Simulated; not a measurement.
SiO2:

```
Si O
1.0
     5.06109    0.00000    0.00000
    -2.53054    4.38303    0.00000
     0.00000    0.00000    5.54050
Si O
3 6
Cartesian
  2.5305 0.0000 0.0000
  1.2653 2.1915 1.8468
  -1.2653 2.1915 3.6937
  1.5838 0.9144 0.9234
  3.4773 0.9144 4.6171
  0.0000 1.8288 2.7703
  0.9467 3.4686 0.9234
  -0.9467 3.4686 4.6171
  2.5305 2.5542 2.7703
```

The cell comes from a database or a generator and needn't be the stable form of this composition.

Base run:

```yaml
Program: an electronic-structure code
Functional: PBE
Potentials_or_basis: built-in PAW
Cutoff: 800 eV
Density_cutoff: 3200 eV
k_mesh: 6 × 6 × 5
Occupations: fermi-dirac, width 0.05 eV
Spin: no spin polarisation
```

Its results: band gap on the k mesh 5.71 eV, indirect (least direct gap 5.91 eV); pressure 5.0 GPa; largest force 0.249 eV/Å.

Question: The run is repeated on the same cell with these changes: functional from PBE to PBEsol; cutoff from 800 eV to 420 eV (not typed: the program's choice for these potentials). What comes out?

Answer: Band gap on the k mesh 5.62 eV, indirect (least direct gap 5.82 eV); pressure 2.4 GPa; largest force 0.163 eV/Å.

PBEsol binds more tightly than PBE, so the same cell stands under less pressure.

Caveats: odd divisions of the mesh miss points on the zone boundary, where band edges often lie, so the gap on the mesh can be too wide (some runs); the PAW data sets come from PBE, with cores solved anew for the run's functional, which leaves a small shift of forces and pressure (some runs).

Wall time of the runs with 9 atoms in the input: PBE single point, 10 s; PBEsol band structure, 27 s. They ran on 4 threads of Intel Xeon at 2.5 GHz (Skylake/Cascade Lake). Launch command: `dft run input.yaml --threads 4 --pin off --max-ram 11264MiB --backend cpu --events-out ev --progress --plain --runs-dir out`. Each time covers all that its run computed. The hosts were shared, and the program was a development build.
